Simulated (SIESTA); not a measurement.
# Ni3Sn4 (C2/m) in SIESTA: reference runs

Aim: a first look at Ni3Sn4 with PBEsol, on the cell as given and on a disturbed one.

Everything below comes from runs of SIESTA 5.4.2. Logs are shortened: lines on timing, memory, paths and dates and some standing lists are left out, and cuts for length are marked.

## 1. Starting point

The structure is monoclinic, space group C2/m (No. 12). The conventional cell has a = 12.214 Å, b = 4.060 Å, c = 5.219 Å, α = 90.00°, β = 105.00°, γ = 90.00°. Around Sn (site symmetry m) lie 5 Ni at 2.61 to 2.77 Å and 1 Sn at 2.93 Å. Sn (site symmetry m) has 5 Ni at 2.54 to 2.68 Å as nearest neighbours. Ni (site symmetry m) has 3 Ni at 2.65 to 2.75 Å and 7 Sn at 2.65 to 2.77 Å as nearest neighbours. Ni (site symmetry 2/m) is surrounded by 6 Sn at 2.54 to 2.61 Å and 2 Ni at 2.75 Å.

## 2. Single point, PBEsol, collinear spin, ferromagnetic start

The input, Ni3Sn4.fdf:

```
SystemName                      Ni3Sn4
SystemLabel                     Ni3Sn4
NumberOfSpecies                 2
NumberOfAtoms                   7
%block ChemicalSpeciesLabel
  1  50 Sn
  2  28 Ni
%endblock ChemicalSpeciesLabel

LatticeConstant                 1.0 Ang
%block LatticeVectors
     6.1070000000    -2.0300000000     0.0000000000
     6.1070000000     2.0300000000     0.0000000000
    -1.3507765964     0.0000000000     5.0411668874
%endblock LatticeVectors
AtomicCoordinatesFormat         Fractional
%block AtomicCoordinatesAndAtomicSpecies
     0.5714000000     0.5714000000     0.3136000000  1  Sn
     0.4286000000     0.4286000000     0.6864000000  1  Sn
     0.8282000000     0.8282000000     0.1877000000  1  Sn
     0.1718000000     0.1718000000     0.8123000000  1  Sn
     0.7853000000     0.7853000000     0.6631000000  2  Ni
     0.2147000000     0.2147000000     0.3369000000  2  Ni
     0.0000000000     0.0000000000     0.0000000000  2  Ni
%endblock AtomicCoordinatesAndAtomicSpecies

%block kgrid.MonkhorstPack
    7   0   0  0.0
    0   7   0  0.0
    0   0   5  0.0
%endblock kgrid.MonkhorstPack
XC.Functional                   GGA
XC.Authors                      PBEsol
PAO.BasisSize                   DZP
PAO.EnergyShift                 0.003 Ry
Mesh.Cutoff                     800 Ry
Spin                            polarized
%block DM.InitSpin
    1   0.000
    2   0.000
    3   0.000
    4   0.000
    5   1.000
    6   1.000
    7   1.000
%endblock DM.InitSpin
OccupationFunction              FD
ElectronicTemperature           0.05 eV
MaxSCFIterations                200
SCF.MustConverge                false
SCF.Mixer.Method                Pulay
SCF.Mixer.Weight                0.1
SCF.Mixer.History               10
SCF.DM.Tolerance                5.0e-05
SCF.H.Tolerance                 1.0e-03 eV
WriteForces                     true
Charge.Mulliken                 end
%block PAO.Basis
  Sn 4
  n=5 0 2
    6.406 0.000
  n=5 1 2
    8.599 0.000
  n=4 2 2
    3.767 0.000
  n=5 2 1
    8.599
  Ni 5
  n=3 0 2
    2.437 0.000
  n=4 0 2
    7.067 0.000
  n=3 1 2
    2.721 0.000
  n=4 1 1
    7.067
  n=3 2 2
    4.466 0.000
%endblock PAO.Basis
```

Potentials or basis: PseudoDojo 0.4 standard (PBEsol files), DZP (energy shift 0.003 Ry; two zetas on semicore shells).

Launch:

```bash
$ siesta Ni3Sn4.fdf > Ni3Sn4.out 2>&1
```

Ni3Sn4.out:

```text
Version         : 5.4.2

[... 6 lines left out ...]
 NOTE: Please see the manual for full details and compatibility measures.

reinit: Reading from file Ni3Sn4.fdf

reinit: -----------------------------------------------------------------------
reinit: System Name: Ni3Sn4
reinit: -----------------------------------------------------------------------
reinit: System Label: Ni3Sn4
reinit: -----------------------------------------------------------------------

NOTE on units for spin output:
{S} is the spin magnetic moment, in units of the Bohr magneton,
assuming a g-factor for the electron spin of exactly 2.
The spin magnetic moment is then numerically equal to the charge inbalance,
in units of electrons, between the spin-up and -down channels.

initatom: Reading input for the pseudopotentials and atomic orbitals ----------
Species number:   1 Atomic number:   50 Label: Sn
Species number:   2 Atomic number:   28 Label: Ni

Ground state valence configuration (from tables):   5s02  5p02  5d00  4f00
Ground state valence configuration (from tables):   4s02  4p00  3d08  4f00

---- Processing specs for species: Sn
Reading pseudopotential information in PSML from:
  Sn.psml
PSML file version: 1.1
Using libxc ids:  116 133
GGA--PBEsol XC_GGA_X_PBE_SOL--XC_GGA_C_PBE_SOL ps
Semicore shell(s) with 10 electrons included in the valence for Sn

---- Processing specs for species: Ni
Reading pseudopotential information in PSML from:
  Ni.psml
PSML file version: 1.1
Using libxc ids:  116 133
GGA--PBEsol XC_GGA_X_PBE_SOL--XC_GGA_C_PBE_SOL ps
Semicore shell(s) with  8 electrons included in the valence for Ni

---- Pseudopotential check for Sn

Pseudized shells:
5s( 2.00) rc: 2.25
5p( 2.00) rc: 2.60
4d(10.00) rc: 1.85
Valence configuration for ps generation: 4d:5s:5p: Total charge:  14.000000
Semicore shell(s): 4d

---- Pseudopotential check for Ni

Pseudized shells:
3s( 2.00) rc: 1.25
3p( 6.00) rc: 1.35
3d( 8.00) rc: 1.65
Valence configuration for ps generation: 3s:3p:3d:4s: Total charge:  18.000000
Semicore shell(s): 3s 3p
For Sn, standard SIESTA heuristics set lmxkb to 3
 (one more than the basis l, including polarization orbitals).
Use PS.lmax or PS.KBprojectors blocks to override.
For Ni, standard SIESTA heuristics set lmxkb to 3
 (one more than the basis l, including polarization orbitals).
Use PS.lmax or PS.KBprojectors blocks to override.
Sn pseudopotential only contains V_ls up to l=2 -- lmxkb reset.
Ni pseudopotential only contains V_ls up to l=2 -- lmxkb reset.

<basis_specs>
===============================================================================
Sn                   Z=  50    Mass=  118.71        Charge= 0.17977+309
Lmxo=2 Lmxkb= 2    BasisType=split      Semic=T
L=0  Nsemic=0  Cnfigmx=5
          i=1  nzeta=2  polorb=0  (5s)
            splnorm:   0.15000
               vcte:    40.000
               rinn:  -0.90000
               qcoe:    0.0000
               qyuk:    0.0000
               qwid:   0.10000E-01
                rcs:    6.4060      0.0000
            lambdas:    1.0000      1.0000
[... 676 lines left out ...]

siesta: Stress tensor (static) (eV/Ang**3):
siesta:     0.014042    0.000000    0.004787
siesta:     0.000000    0.013395    0.000000
siesta:     0.004787    0.000000    0.009874

siesta: Cell volume =        124.992809 Ang**3

siesta: Pressure (static):
siesta:                Solid            Molecule  Units
siesta:          -0.00013546         -0.00014051  Ry/Bohr**3
siesta:          -0.01243699         -0.01290101  eV/Ang**3
siesta:         -19.92625400        -20.66969652  kBar

Basis Enthalpy Calculation:
    Basis Pressure for species 1(Sn) :      0.2000000 GPa
    Basis Pressure for species 2(Ni) :      0.2000000 GPa

    Orbital volume contribution        =           8.079732 eV
    (Free)E + p_basis*V_orbitals       =      -22235.730715 eV
    (Free)Eharris+ p_basis*V_orbitals  =      -22235.730717 eV

mulliken: Atomic and Orbital Populations:

mulliken: Spin UP

Species: Sn
Atom  Qatom  Qorb
               5s      5s      5py     5pz     5px     5py     5pz     5px
               4dxy    4dyz    4dz2    4dxz    4dx2-y2 4dxy    4dyz    4dz2
               4dxz    4dx2-y2 5dxy    5dyz    5dz2    5dxz    5dx2-y2
   1  7.125   0.730   0.034   0.471   0.171   0.225  -0.014   0.131   0.102
              0.976   0.977   0.975   0.977   0.977   0.025   0.024   0.028

              0.027   0.027   0.066   0.050   0.048   0.059   0.041
   2  7.125   0.730   0.034   0.471   0.171   0.225  -0.014   0.131   0.102
              0.976   0.977   0.975   0.977   0.977   0.025   0.024   0.028
[... 5 lines left out ...]
              0.025   0.027   0.063   0.042   0.070   0.052   0.051
   4  7.146   0.788   0.006   0.250   0.271   0.299   0.081   0.084   0.076
              0.977   0.978   0.978   0.977   0.976   0.025   0.027   0.022

              0.025   0.027   0.063   0.042   0.070   0.052   0.051

Species: Ni
Atom  Qatom  Qorb
               3s      3s      4s      4s      3py     3pz     3px     3py
               3pz     3px     4py     4pz     4px     3dxy    3dyz    3dz2
               3dxz    3dx2-y2 3dxy    3dyz    3dz2    3dxz    3dx2-y2
   5  8.806   0.963   0.011  -0.149   0.095   0.992   0.992   0.992   0.014
              0.015   0.015   0.154   0.172   0.174   0.949   1.011   0.987

              0.980   1.039  -0.102  -0.134  -0.111  -0.118  -0.133
   6  8.806   0.963   0.011  -0.149   0.095   0.992   0.992   0.992   0.014
              0.015   0.015   0.154   0.172   0.174   0.949   1.011   0.987

              0.980   1.039  -0.102  -0.134  -0.111  -0.118  -0.133
   7  8.846   0.964   0.011  -0.176   0.103   0.993   0.992   0.993   0.014
              0.015   0.015   0.186   0.182   0.182   1.057   0.939   1.057

              0.952   0.973  -0.142  -0.103  -0.128  -0.117  -0.117

mulliken: Qtot =       55.000

mulliken: Spin DOWN

Species: Sn
Atom  Qatom  Qorb
               5s      5s      5py     5pz     5px     5py     5pz     5px
               4dxy    4dyz    4dz2    4dxz    4dx2-y2 4dxy    4dyz    4dz2
               4dxz    4dx2-y2 5dxy    5dyz    5dz2    5dxz    5dx2-y2
   1  7.125   0.729   0.034   0.471   0.171   0.225  -0.014   0.131   0.102
              0.976   0.977   0.975   0.977   0.977   0.025   0.024   0.028

              0.027   0.027   0.066   0.050   0.048   0.059   0.041
   2  7.125   0.729   0.034   0.471   0.171   0.225  -0.014   0.131   0.102
              0.976   0.977   0.975   0.977   0.977   0.025   0.024   0.028
[... 5 lines left out ...]
              0.025   0.027   0.063   0.042   0.070   0.052   0.051
   4  7.146   0.788   0.006   0.250   0.271   0.299   0.081   0.084   0.076
              0.977   0.978   0.978   0.977   0.976   0.025   0.027   0.022

              0.025   0.027   0.063   0.042   0.070   0.052   0.051

Species: Ni
Atom  Qatom  Qorb
               3s      3s      4s      4s      3py     3pz     3px     3py
               3pz     3px     4py     4pz     4px     3dxy    3dyz    3dz2
               3dxz    3dx2-y2 3dxy    3dyz    3dz2    3dxz    3dx2-y2
   5  8.806   0.963   0.011  -0.149   0.095   0.992   0.992   0.992   0.014
              0.015   0.015   0.154   0.172   0.174   0.949   1.011   0.987

              0.980   1.039  -0.102  -0.134  -0.111  -0.118  -0.133
   6  8.806   0.963   0.011  -0.149   0.095   0.992   0.992   0.992   0.014
              0.015   0.015   0.154   0.172   0.174   0.949   1.011   0.987

              0.980   1.039  -0.102  -0.134  -0.111  -0.118  -0.133
   7  8.846   0.964   0.011  -0.175   0.103   0.993   0.992   0.993   0.014
              0.015   0.015   0.186   0.182   0.182   1.057   0.939   1.057

              0.952   0.973  -0.142  -0.103  -0.128  -0.117  -0.117

mulliken: Qtot =       55.000

Mulliken Atomic Populations:
Atom #   charge [q] valence [e]      Sz [e]  Species
     1    -0.249228   14.249228    0.000037  Sn
     2    -0.249228   14.249228    0.000037  Sn
     3    -0.292902   14.292902    0.000040  Sn
     4    -0.292902   14.292902    0.000040  Sn
     5     0.388030   17.611970    0.000173  Ni
     6     0.388028   17.611972    0.000173  Ni
     7     0.308202   17.691798   -0.000314  Ni
 Total    -0.000000                0.000186

Job completed
```

Run time: 15 min. Hardware: 1 thread of Intel Xeon 6975P-C (Granite Rapids), shared host; peak memory 1.7 GiB.

What came out:

| Item | Value |
| --- | --- |
| Free energy | -22243.8104 eV |
| Pressure | -2.0 GPa |
| Largest force | 0.095 eV/Å |
| Band gap on the k mesh | none (metal or under the smearing width) |
| Net moment | 0.00 μB per cell |

Forces in eV/Å, atoms in the order of the input:
```
Sn   0.073  0.000 -0.061
Sn  -0.073  0.000  0.061
Sn   0.012  0.000  0.025
Sn  -0.012  0.000 -0.025
Ni  -0.021  0.000  0.004
Ni   0.021  0.000 -0.004
Ni   0.000  0.000  0.000
```

Caveat: short orbitals over semicore shells can move pressures by several GPa; the basis of atomic orbitals isn't converged, which shifts pressures, moduli and gaps.

## 3. Single point, PBEsol, collinear spin, ferromagnetic start (atoms moved at random, drawn with an rms of 0.05 Å)

Edit Ni3Sn4.fdf of step 2 so:

```diff
@@ -17,9 +17,9 @@
 %block AtomicCoordinatesAndAtomicSpecies
-     0.5714000000     0.5714000000     0.3136000000  1  Sn
-     0.4286000000     0.4286000000     0.6864000000  1  Sn
-     0.8282000000     0.8282000000     0.1877000000  1  Sn
-     0.1718000000     0.1718000000     0.8123000000  1  Sn
-     0.7853000000     0.7853000000     0.6631000000  2  Ni
-     0.2147000000     0.2147000000     0.3369000000  2  Ni
-     0.0000000000     0.0000000000     0.0000000000  2  Ni
+     0.5666040000     0.5799660000     0.3189210000  1  Sn
+     0.4271910000     0.4236060000     0.6857330000  1  Sn
+     0.8260360000     0.8354940000     0.1842420000  1  Sn
+     0.1669230000     0.1708260000     0.8023930000  1  Sn
+     0.7876340000     0.7786330000     0.6619860000  2  Ni
+     0.2140440000     0.2134670000     0.3326020000  2  Ni
+     0.0070140000     0.0047170000     0.0014580000  2  Ni
 %endblock AtomicCoordinatesAndAtomicSpecies
```

Potentials or basis: PseudoDojo 0.4 standard (PBEsol files), DZP (energy shift 0.003 Ry; two zetas on semicore shells).

Launch:

```bash
$ siesta Ni3Sn4.fdf > Ni3Sn4.out 2>&1
```

Run time: 16 min. Hardware: 1 thread of Intel Xeon 6975P-C (Granite Rapids), shared host; peak memory 1.7 GiB.

The run converged. Its results:

```yaml
Free_energy: -22243.7701 eV
Pressure: -1.9 GPa
Largest_force: 0.562 eV/Å
Band_gap_on_the_k_mesh: none (metal or under the smearing width)
Net_moment: 0.00 μB per cell
```

Forces on the atoms (eV/Å):
```
Sn  -0.037 -0.222 -0.288
Sn   0.088  0.007  0.135
Sn  -0.133 -0.071  0.035
Sn   0.267 -0.028  0.212
Ni   0.129  0.105 -0.042
Ni   0.238  0.099 -0.044
Ni  -0.551  0.111 -0.007
```

Stress tensor (GPa, compression positive):
```
-1.58  0.15 -0.95
 0.15 -2.14 -0.18
-0.95 -0.18 -1.84
```

Levels at points of the mesh, in eV from the Fermi level:
Spin up:
```csv
k point,band 51,band 52,band 53,band 54,band 55,band 56,band 57,band 58,band 59,band 60
"(0.00, 0.00, 0.00)",-1.33,-1.21,-0.76,-0.29,-0.20,0.57,0.79,1.84,4.22,4.42
```
Spin down:
```csv
k point,band 52,band 53,band 54,band 55,band 56,band 57,band 58,band 59
"(0.00, 0.00, 0.00)",-1.21,-0.76,-0.29,-0.20,0.57,0.79,1.84,4.22
```

Caveat: short orbitals over semicore shells can move pressures by several GPa; the basis of atomic orbitals isn't converged, which shifts pressures, moduli and gaps.
